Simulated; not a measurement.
Choice of functional: Sb

```xyz
1
Lattice="3.1600 0.0000 0.0000 0.0000 3.1600 0.0000 0.0000 0.0000 3.1600" Properties=species:S:1:pos:R:3 pbc="T T T"
Sb    0.0000    0.0000    0.0000
```

The cell is COD entry 9013008, as deposited and not checked against the literature; nothing was relaxed.

Spin–orbit coupling is left out, though it moves levels of the heavy atoms by tenths of an eV or more.

One fixed cell is solved with several functionals by full-potential LAPW, scalar-relativistically. A positive pressure means that the functional wants a larger cell.

Numerical set-up: a Γ-centred 13×13×13 k mesh, Fermi–Dirac smearing of 0.05 eV, basis error target 1 meV/atom, no spin polarisation.

Order the settings by the pressure that they give at this fixed cell, lowest first.
A. PBEsol
B. r²SCAN
C. LDA
D. PBE

C (-5.90 GPa), A (-4.90 GPa), B (-3.73 GPa), D (-2.50 GPa).

| setting | P (GPa) | lowest level at Γ above −25 eV, from the valence-band top or, without a gap, the Fermi level (eV) |
| --- | --- | --- |
| PBE | -2.50 | -12.03 |
| LDA | -5.90 | -12.05 |
| PBEsol | -4.90 | -12.03 |
| r²SCAN | -3.73 | -12.62 |

Run times: 4 timed runs behind this took 5.5 to 14 s of wall time each, on one thread of AMD EPYC 7R43 (Zen 3), where recorded. Launch command of the longest: `dft run input.yaml --threads 1 --pin off --max-ram 2048MiB --backend cpu --events-out ev --progress --plain --runs-dir out`. Some hosts were shared, and the program was a development build.
